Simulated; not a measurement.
# Pb (Im-3m): notebook

One crystal, Pb, is run at these levels: PBEsol; tasks: relaxation of cell and atoms.

Everything below comes from runs of the program. Logs are shortened: lines on timing, memory, paths and dates and some standing lists are left out, and cuts for length are marked.

## 1. The crystal as given

The structure is cubic, space group Im-3m (No. 229). Conventional cell: a = 3.959 Å, b = 3.959 Å, c = 3.959 Å, α = 90.00°, β = 90.00°, γ = 90.00°. Pb (site symmetry m-3m) is surrounded by 8 Pb at 3.43 Å.

This isn't the form of Pb at room conditions, which is fcc.

## 2. Relaxation of cell and atoms, PBEsol, target pressure 20 GPa, at which the enthalpy is minimised

input.yaml

```yaml
crystal:
  lattice:
    - [-1.9796595667, 1.9796595667, 1.9796595667]
    - [1.9796595667, -1.9796595667, 1.9796595667]
    - [1.9796595667, 1.9796595667, -1.9796595667]
  atoms:
    - { symbol: Pb, position: [0.0, 0.0, 0.0] }
kpoints:
  mp_grid: { grid: [9, 9, 9] }
scf:
  occupations: { method: fermi_dirac, width: 0.05 }
hamiltonian:
  xc: pbesol
  pseudopotentials: { kind: all_electron, lapw: { basis_error: 0.001 } }
output:
  forces: true
  stress: true
relax:
  f_tol: 0.005
  max_steps: 60
  cell: { p_target: 20 }
```

Potentials or basis: all-electron LAPW, scalar-relativistic.

Run with:

```
$ dft run input.yaml --threads 1 --pin off --max-ram 3072MiB --backend cpu --events-out ev --progress --plain --runs-dir out
```

Standard output:

```text
Warning: RAYON_NUM_THREADS=1 ignored (pool sized by the plan → 1); use --threads N
The last accepted step is kept in <dir> (removed where the run ends without a failure and the disk answers)
LAPW: plane waves up to 6.795 Å⁻¹, error target 1.0e-3 eV per atom; small_component_spin mean_spin; Pb in spheres of 1.663 Å, 36 of its electrons in bands, Dirac shells [] (how accurate: hamiltonian.pseudopotentials.lapw.basis_error, Limitations)
Engine: dft, aarch64-unknown-linux-gnu
Pseudopotentials: kind: all_electron
Pseudopotential: Pb, LAPW, valence charge 36, lapw/all_electron/scalar/gaussian/Pb, Koelling and Harmon's equation, gaussian nucleus
Functional definition: PBEsol
  exchange = pbesol_x
  correlation = pbesol_c
Crystal: 1 atoms, lattice volume = 31.034 Å³
Basis set: ecut = 175.9082984384437 eV, 177 PW (Γ), exchange–correlation at level 2
Bands: 22, of which v1, the nominal top of the filled ones, is band 18 counted from 1 (17 counted from 0)
Symmetry: 48 space group operations
Space group: Im-3m (ITA 229), of the structure as read, at distance tolerance 3.1e-5 Å
k-points: 35 of 729
Non-local potential: Pb, projectors of the file, none
Initial density: superposition of atomic densities (chi_scale 0.1, normalization cell)
Initial wavefunctions: plane waves of lowest kinetic energy (no species holds an atomic orbital)
Functional: x = pbesol(κ = 0.804, μ = 0.12345679012345678), c = pbesol(β = 0.046)
iter 1 solved again at ethr=1.57e-5 eV; its pass at ethr=1.00e-1 eV (dr2=5.64e-3 eV) is discarded
SCF iter   1: F=—  HF=-567915.118621 eV  |F-HF|=—  |Δ(HF+E_count)|=         —  Δρ=4.60e-3  dr2=5.70e-3  ethr=1.57e-5  ⟨swp⟩=3.6  Hψ=5100  notcnv=0
preconditioner: auto → none  [insulator: Δε(μ)=0.243 eV  Ē_g=19.702 eV  σ=0.050 eV  W_gap=0.84  n_scr=12 (ndim 8)  ℏωp=24.9 eV  f_vac=0.000  D(μ)=0.50/eV (n_scr^D=0)  ε∞_Penn≈2.6]
SCF iter   2: F=—  HF=-567915.103991 eV  |F-HF|=—  |Δ(HF+E_count)|=   1.46e-2  Δρ=1.80e-3  dr2=7.91e-4  ethr=1.57e-5  ⟨swp⟩=2.0  Hψ=2281  notcnv=0
SCF iter   3: F=—  HF=-567915.103250 eV  |F-HF|=—  |Δ(HF+E_count)|=   7.42e-4  Δρ=7.18e-4  dr2=1.21e-4  ethr=2.20e-6  ⟨swp⟩=2.0  Hψ=2280  notcnv=0
iter 4 solved again at ethr=1.09e-8 eV; its pass at ethr=3.36e-7 eV (dr2=3.91e-6 eV) is discarded
SCF iter   4: F=—  HF=-567915.103183 eV  |F-HF|=—  |Δ(HF+E_count)|=   6.70e-5  Δρ=1.39e-4  dr2=3.92e-6  ethr=1.09e-8  ⟨swp⟩=2.0  Hψ=3860  notcnv=0
SCF iter   5: F=—  HF=-567915.103186 eV  |F-HF|=—  |Δ(HF+E_count)|=   2.91e-6  Δρ=2.49e-5  dr2=1.25e-7  ethr=1.09e-8  ⟨swp⟩=2.0  Hψ=2280  notcnv=0
SCF iter   6: F=-567915.103186 eV  HF=-567915.103186 eV  |F-HF|=1.16e-10  |Δ(HF+E_count)|=   1.55e-7  Δρ=4.70e-7  dr2=4.46e-11  ethr=3.47e-10  ⟨swp⟩=2.4  Hψ=2307  notcnv=0
SCF 1 converged in 6 iterations: F = -567915.103186 eV  dr2 = 4.46e-11
relax step   1: F+E_penalty+E_count = -567915.10318597 eV  Δ(F+E_penalty+E_count) = +0.000e0 eV  max|allowed force component| = 0.000e0 eV/Å  Δτ_max = 0.0000 Å  P = -1.950 GPa  Ω = 31.034 Å³  (6 SCF iters, accepted)
Crystal: 1 atoms, lattice volume = 26.713 Å³
Basis set: ecut = 194.4003256670091 eV, 177 PW (Γ), exchange–correlation at level 2
Initial density: handed on by an earlier stage of this run
Initial wavefunctions: those handed on with the density
iter 1 solved again at ethr=5.65e-7 eV; its pass at ethr=1.00e-1 eV (dr2=2.03e-4 eV) is discarded
SCF iter   1: F=—  HF=-567915.058607 eV  |F-HF|=—  |Δ(HF+E_count)|=         —  Δρ=8.69e-4  dr2=2.10e-4  ethr=5.65e-7  ⟨swp⟩=5.3  Hψ=4365  notcnv=0
preconditioner: auto → none  [insulator: Δε(μ)=0.239 eV  Ē_g=20.712 eV  σ=0.050 eV  W_gap=0.72  n_scr=12 (ndim 8)  ℏωp=26.9 eV  f_vac=0.000  D(μ)=0.41/eV (n_scr^D=0)  ε∞_Penn≈2.7]
SCF iter   2: F=—  HF=-567915.058611 eV  |F-HF|=—  |Δ(HF+E_count)|=   4.57e-6  Δρ=4.69e-4  dr2=6.23e-5  ethr=5.65e-7  ⟨swp⟩=2.0  Hψ=2277  notcnv=0
iter 3 solved again at ethr=5.01e-9 eV; its pass at ethr=1.73e-7 eV (dr2=1.80e-6 eV) is discarded
SCF iter   3: F=—  HF=-567915.058635 eV  |F-HF|=—  |Δ(HF+E_count)|=   2.37e-5  Δρ=8.11e-5  dr2=1.80e-6  ethr=5.01e-9  ⟨swp⟩=2.0  Hψ=3857  notcnv=0
SCF iter   4: F=-567915.058632 eV  HF=-567915.058632 eV  |F-HF|=1.97e-8  |Δ(HF+E_count)|=   3.47e-6  Δρ=7.08e-6  dr2=1.32e-8  ethr=5.01e-9  ⟨swp⟩=2.0  Hψ=2277  notcnv=0
SCF 2 converged in 4 iterations: F = -567915.058632 eV  dr2 = 1.32e-8
relax step   2: F+E_penalty+E_count = -567915.05863157 eV  Δ(F+E_penalty+E_count) = +4.455e-2 eV  max|allowed force component| = 0.000e0 eV/Å  Δτ_max = 0.0000 Å  P = +6.455 GPa  Ω = 26.713 Å³  (4 SCF iters, accepted)
Crystal: 1 atoms, lattice volume = 22.813 Å³
Basis set: ecut = 215.9692432543565 eV, 177 PW (Γ), exchange–correlation at level 2
iter 1 solved again at ethr=4.42e-7 eV; its pass at ethr=1.00e-1 eV (dr2=1.59e-4 eV) is discarded
SCF iter   1: F=—  HF=-567914.712110 eV  |F-HF|=—  |Δ(HF+E_count)|=         —  Δρ=9.27e-4  dr2=1.70e-4  ethr=4.42e-7  ⟨swp⟩=5.0  Hψ=4436  notcnv=0
preconditioner: auto → none  [insulator: Δε(μ)=0.138 eV  Ē_g=21.653 eV  σ=0.050 eV  W_gap=0.53  n_scr=12 (ndim 8)  ℏωp=29.1 eV  f_vac=0.000  D(μ)=0.54/eV (n_scr^D=0)  ε∞_Penn≈2.8]
SCF iter   2: F=—  HF=-567914.712047 eV  |F-HF|=—  |Δ(HF+E_count)|=   6.31e-5  Δρ=5.18e-4  dr2=5.63e-5  ethr=4.42e-7  ⟨swp⟩=2.0  Hψ=2265  notcnv=0
iter 3 solved again at ethr=1.21e-8 eV; its pass at ethr=1.56e-7 eV (dr2=4.34e-6 eV) is discarded
SCF iter   3: F=—  HF=-567914.712065 eV  |F-HF|=—  |Δ(HF+E_count)|=   1.80e-5  Δρ=1.45e-4  dr2=4.34e-6  ethr=1.21e-8  ⟨swp⟩=2.0  Hψ=3842  notcnv=0
SCF iter   4: F=—  HF=-567914.712065 eV  |F-HF|=—  |Δ(HF+E_count)|=   5.81e-7  Δρ=1.81e-5  dr2=7.03e-8  ethr=1.21e-8  ⟨swp⟩=2.0  Hψ=2265  notcnv=0
SCF iter   5: F=-567914.712065 eV  HF=-567914.712065 eV  |F-HF|=2.33e-10  |Δ(HF+E_count)|=   1.86e-9  Δρ=2.56e-6  dr2=9.30e-10  ethr=1.95e-10  ⟨swp⟩=2.0  Hψ=2265  notcnv=0
SCF 3 converged in 5 iterations: F = -567914.712065 eV  dr2 = 9.30e-10
relax step   3: F+E_penalty+E_count = -567914.71206475 eV  Δ(F+E_penalty+E_count) = +3.466e-1 eV  max|allowed force component| = 0.000e0 eV/Å  Δτ_max = 0.0000 Å  P = +24.401 GPa  Ω = 22.813 Å³  (5 SCF iters, accepted)
Crystal: 1 atoms, lattice volume = 23.659 Å³
Basis set: ecut = 210.78494243262782 eV, 177 PW (Γ), exchange–correlation at level 2
iter 1 solved again at ethr=1.39e-8 eV; its pass at ethr=1.00e-1 eV (dr2=5.00e-6 eV) is discarded
SCF iter   1: F=—  HF=-567914.826893 eV  |F-HF|=—  |Δ(HF+E_count)|=         —  Δρ=1.82e-4  dr2=6.02e-6  ethr=1.39e-8  ⟨swp⟩=5.3  Hψ=4543  notcnv=0
preconditioner: auto → none  [insulator: Δε(μ)=0.215 eV  Ē_g=21.447 eV  σ=0.050 eV  W_gap=0.66  n_scr=12 (ndim 8)  ℏωp=28.6 eV  f_vac=0.000  D(μ)=0.45/eV (n_scr^D=0)  ε∞_Penn≈2.8]
SCF iter   2: F=—  HF=-567914.826886 eV  |F-HF|=—  |Δ(HF+E_count)|=   7.09e-6  Δρ=1.03e-4  dr2=2.18e-6  ethr=1.39e-8  ⟨swp⟩=2.0  Hψ=2269  notcnv=0
SCF iter   3: F=—  HF=-567914.826887 eV  |F-HF|=—  |Δ(HF+E_count)|=   5.35e-7  Δρ=3.52e-5  dr2=2.58e-7  ethr=6.04e-9  ⟨swp⟩=2.0  Hψ=2268  notcnv=0
iter 4 solved again at ethr=2.51e-11 eV; its pass at ethr=7.17e-10 eV (dr2=9.04e-9 eV) is discarded
SCF iter   4: F=-567914.826887 eV  HF=-567914.826887 eV  |F-HF|=2.56e-9  |Δ(HF+E_count)|=   4.98e-8  Δρ=6.28e-6  dr2=9.04e-9  ethr=2.51e-11  ⟨swp⟩=2.0  Hψ=3845  notcnv=0
SCF 4 converged in 4 iterations: F = -567914.826887 eV  dr2 = 9.04e-9
relax step   4: F+E_penalty+E_count = -567914.82688668 eV  Δ(F+E_penalty+E_count) = -1.148e-1 eV  max|allowed force component| = 0.000e0 eV/Å  Δτ_max = 0.0000 Å  P = +19.200 GPa  Ω = 23.659 Å³  (4 SCF iters, accepted)
Crystal: 1 atoms, lattice volume = 23.521 Å³
Basis set: ecut = 211.60917272808666 eV, 177 PW (Γ), exchange–correlation at level 2
iter 1 solved again at ethr=9.39e-10 eV; its pass at ethr=1.00e-1 eV (dr2=3.38e-7 eV) is discarded
SCF iter   1: F=—  HF=-567914.810000 eV  |F-HF|=—  |Δ(HF+E_count)|=         —  Δρ=2.55e-5  dr2=1.17e-7  ethr=9.39e-10  ⟨swp⟩=5.9  Hψ=4467  notcnv=0
preconditioner: auto → none  [insulator: Δε(μ)=0.203 eV  Ē_g=21.477 eV  σ=0.050 eV  W_gap=0.64  n_scr=12 (ndim 8)  ℏωp=28.6 eV  f_vac=0.000  D(μ)=0.46/eV (n_scr^D=0)  ε∞_Penn≈2.8]
SCF iter   2: F=-567914.810000 eV  HF=-567914.810000 eV  |F-HF|=5.36e-9  |Δ(HF+E_count)|=   2.17e-7  Δρ=1.45e-5  dr2=4.40e-8  ethr=3.24e-10  ⟨swp⟩=2.0  Hψ=2266  notcnv=0
SCF 5 converged in 2 iterations: F = -567914.810000 eV  dr2 = 4.40e-8
relax step   5: F+E_penalty+E_count = -567914.80999981 eV  Δ(F+E_penalty+E_count) = +1.689e-2 eV  max|allowed force component| = 0.000e0 eV/Å  Δτ_max = 0.0000 Å  P = +19.988 GPa  Ω = 23.521 Å³  (2 SCF iters, accepted)
iter 1 solved again at ethr=1.20e-10 eV; its pass at ethr=1.00e-1 eV (dr2=4.31e-8 eV) is discarded
SCF iter   1: F=—  HF=-567914.810000 eV  |F-HF|=—  |Δ(HF+E_count)|=         —  Δρ=1.45e-5  dr2=4.40e-8  ethr=1.20e-10  ⟨swp⟩=4.9  Hψ=4284  notcnv=0  reapply=1
preconditioner: auto → none  [insulator: Δε(μ)=0.203 eV  Ē_g=21.478 eV  σ=0.050 eV  W_gap=0.64  n_scr=12 (ndim 8)  ℏωp=28.6 eV  f_vac=0.000  D(μ)=0.46/eV (n_scr^D=0)  ε∞_Penn≈2.8]
SCF iter   2: F=-567914.810000 eV  HF=-567914.810000 eV  |F-HF|=3.84e-9  |Δ(HF+E_count)|=   8.03e-9  Δρ=7.54e-6  dr2=1.20e-8  ethr=1.20e-10  ⟨swp⟩=2.0  Hψ=2265  notcnv=0
SCF 6 converged in 2 iterations: F = -567914.810000 eV  dr2 = 1.20e-8
relax step   6: F+E_penalty+E_count = -567914.81000049 eV  Δ(F+E_penalty+E_count) = -6.788e-7 eV  max|allowed force component| = 0.000e0 eV/Å  Δτ_max = 0.0000 Å  P = +19.988 GPa  Ω = 23.521 Å³  stress off target by 1.21e-2 GPa  SCF on the basis re-selected at this cell (its energy is not comparable with the rows above)  (2 SCF iters)
basis re-selected at this cell: Δ(F+E_penalty+E_count) = -6.788e-7 eV, ΔP = -0.000 GPa vs the last step (what re-selecting the basis moved, after the strain that the cell walked since its last selection, with what the two solves' SCF thresholds leave and, on support functions, any second-order correction that the steps lacked; it is no measure of the basis error at this ecutwfc). This SCF's stress stands 1.21e-2 GPa from its target on what of the cell is left free (relax.cell.stress_tol is 5.00e-2 GPa) and its largest allowed force component is 0.00e0 eV/Å (relax.f_tol is 5.00e-3 eV/Å): within both
SCF converged after 2 iterations
Free energy (F): -567914.810000 eV
Harris-Foulkes:  -567914.810000 eV  (|F-HF|=3.84e-9)
Internal energy: -567914.806024 eV  (E = F + TS)
E sigma→0 (E₀):  -567914.808012 eV
Entropy (-TS):   -0.003976 eV (-3.976 meV/atom)
Fermi energy:    21.091234 eV
--- Per-component energies (eV) ---
  E_band       = -2006.411815
  E_kinetic    = 654740.398239
  E_xc         = -10429.992493
  E_electrostatic = -1212225.211771  (all electrons and nuclei)
  E_smearing   = -0.003976  (= −TS)
  E_closure    = 0.000000  (closes the sum)
  E_atoms      = -567911.178656  (free atoms, spherical and without spin; not in F)
  Σ components = -567914.810000   (vs F -567914.810000, Δ=0.00e0)
  Basis errors (estimates in eV, not in F): energy 3.8e-4 per atom: plane waves 3.8e-4 (2.0e-4 summed), levels above the bands 6.2e-53, relativity 1.9e-8, radial functions 1.7e-6, core shells 1.2e-7; eigenvalues (radial functions only) 2.8e-5; not estimated: angular momenta, meshes, grids; target (lapw.basis_error) 1.0e-3; muffin-tin radii Pb 1.516 Å
--- Forces (eV/Å), atoms counted from 1 ---
  atom   1  Pb    -0.00000000     0.00000000    -0.00000000
  max |Σ_I F_I| component: 9.24e-32 eV/Å
--- Stress (GPa, compression-positive) ---
       19.987872      -0.000000       0.000000
       -0.000000      19.987872      -0.000000
        0.000000      -0.000000      19.987872
  P = ⅓ Tr σ = 19.9879 GPa (199.879 kbar)
--- Relaxed structure (5 steps of the walk, 5 accepted, 1 SCFs on fresh bases) ---
  F+E_penalty+E_count = -567914.81000049 eV   max|allowed force component| = 0.000e0 eV/Å   (the final SCF, on the basis selected at the relaxed cell)
  cell:  # Å, volume = 23.5212 Å³
    - [-1.804955221655802, 1.804955221655802, 1.804955221655802]
    - [1.804955221655802, -1.804955221655802, 1.804955221655802]
    - [1.804955221655802, 1.804955221655802, -1.804955221655802]
  atoms:
    - { symbol: Pb, position: [0.0, 0.0, 0.0] }
```

Run time: 14 s. Hardware: 1 thread of Arm Neoverse V1, shared host; peak memory 0.24 GiB.

What came out:

```
Free energy                                            : -567914.8100 eV
Relaxed volume                                         : 23.52 Å³/atom
Relaxed cell                                           : a = 3.126 Å, b = 3.126 Å, c = 3.126 Å, α = 109.47°, β = 109.47°, γ = 109.47°
Space group after relaxing (to 0.05 Å)                 : Im-3m (No. 229)
Energy change on relaxing (the enthalpy is what falls) : +293.2 meV/atom
Ionic steps                                            : 6
Pressure after relaxing                                : 20.0 GPa
```

Step by step:
| step | energy change (eV) | largest force (eV/Å) | volume (Å³) |
| --- | --- | --- | --- |
| 1 | 0.0000 | 0.0000 | 31.03 |
| 2 | 0.0446 | 0.0000 | 26.71 |
| 3 | 0.3911 | 0.0000 | 22.81 |
| 4 | 0.2763 | 0.0000 | 23.66 |
| 5 | 0.2932 | 0.0000 | 23.52 |
| 6 | 0.2932 | 0.0000 | 23.52 |

Final structure:
```
CELL_PARAMETERS angstrom
-1.80496 1.80496 1.80496
1.80496 -1.80496 1.80496
1.80496 1.80496 -1.80496
ATOMIC_POSITIONS crystal
Pb 0.00000 0.00000 0.00000
```

Caveat: the volume moved by over 15 %.

## 3. Relaxation of cell and atoms, PBEsol, target pressure 30 GPa, at which the enthalpy is minimised

input.yaml, as its differences from that of step 2:

```diff
@@ -20,2 +20,2 @@
   max_steps: 60
-  cell: { p_target: 20 }
+  cell: { p_target: 30 }
```

Potentials or basis: all-electron LAPW, scalar-relativistic.

Run with:

```
$ dft run input.yaml --threads 1 --pin off --max-ram 3072MiB --backend cpu --events-out ev --progress --plain --runs-dir out
```

Wall time 14 s (1 thread of Arm Neoverse V1, shared host); peak memory 0.24 GiB.

Results (log left out):

```
Free energy                                            : -567914.5810 eV
Relaxed volume                                         : 22.04 Å³/atom
Relaxed cell                                           : a = 3.059 Å, b = 3.059 Å, c = 3.059 Å, α = 109.47°, β = 109.47°, γ = 109.47°
Space group after relaxing (to 0.05 Å)                 : Im-3m (No. 229)
Energy change on relaxing (the enthalpy is what falls) : +522.2 meV/atom
Ionic steps                                            : 6
Pressure after relaxing                                : 30.0 GPa
```

The path:
```tsv
step	energy change (eV)	largest force (eV/Å)	volume (Å³)
1	0.0000	0.0000	31.03
2	0.0446	0.0000	26.71
3	0.3911	0.0000	22.81
4	0.5642	0.0000	21.82
5	0.5222	0.0000	22.04
6	0.5222	0.0000	22.04
```

Final structure:
```
Pb
1.0
    -1.76621    1.76621    1.76621
     1.76621   -1.76621    1.76621
     1.76621    1.76621   -1.76621
Pb
1
Direct
  0.00000 0.00000 0.00000
```

Caveat: the volume moved by over 15 %. Spin-orbit coupling is left out, which matters for the levels of Pb.
